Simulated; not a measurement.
InGaP2 (R3m) from a database structure, relaxed with r2SCAN. Space group R3m (No. 160), trigonal; a = 4.015 Å, c = 19.755 Å in the conventional setting, 22.98 Å³ an atom. In has 4 P at 2.50–2.55 Å; Ga has 4 P at 2.35–2.43 Å; P has 1 Ga at 2.35 Å and 3 In at 2.50 Å; P has 3 Ga at 2.43 Å and 1 In at 2.55 Å.

```xyz
4
Lattice="2.0074 1.1590 6.5849 -2.0074 1.1590 6.5849 0.0000 -2.3180 6.5849" Properties=species:S:1:pos:R:3 pbc="T T T"
In    0.0000    0.0000    9.8888
Ga    0.0000    0.0000    0.0044
P     0.0000    0.0000    2.3572
P     0.0000    0.0000   12.4429
```

3 runs of a plane-wave code on this cell differ in the functional (and in the settings that go with it). Levels are in eV from each run's valence top; v1 is the last filled band, c1 the first empty one.

Run A, mean stress -2.7 GPa (compression positive):
```
point     v2     v1    c1    c2
    Γ   0.00   0.00  0.49  1.51
    T  -0.39  -0.39  1.05  2.24
   H₂  -2.19  -1.96  2.42  2.55
```

Run B, mean stress 0.0 GPa (compression positive):
```
point     v2     v1    c1    c2
    Γ   0.00   0.00  1.08  2.10
    T  -0.40  -0.40  1.55  2.84
   H₂  -2.25  -2.00  2.87  2.98
```

Run C, mean stress +2.0 GPa (compression positive):
```
point     v2     v1    c1    c2
    Γ   0.00   0.00  0.68  1.70
    T  -0.38  -0.38  1.21  2.43
   H₂  -2.16  -1.92  2.57  2.69
```

Q: Match the runs to LDA, PBE, r2SCAN.

A: A is LDA, B is r2SCAN, C is PBE. In order of the gap: LDA 0.49, PBE 0.68, r2SCAN 1.08 eV. The stress vanishes for r2SCAN, which relaxed the cell.

Calculated for a static, non-magnetic cell.

No spin-orbit coupling is included; it can move band edges with weight on the heavy atoms by tenths of an eV.

Wall time of the runs with 4 atoms in the input: LDA single point, 16 s; PBE relaxation, 23 s; PBE band structure, 24 s; r2SCAN single point, 47 s; r2SCAN relaxation, 74 s. They ran on 2 threads of Arm Neoverse N1. Launch command: `dft run input.yaml --threads 2 --pin off --max-ram 2211MiB --backend cpu --events-out ev --progress --plain --runs-dir out`. The times give a sense of scale, and aren't a controlled comparison. The hosts were shared, so the times are rough. The program was a development build.
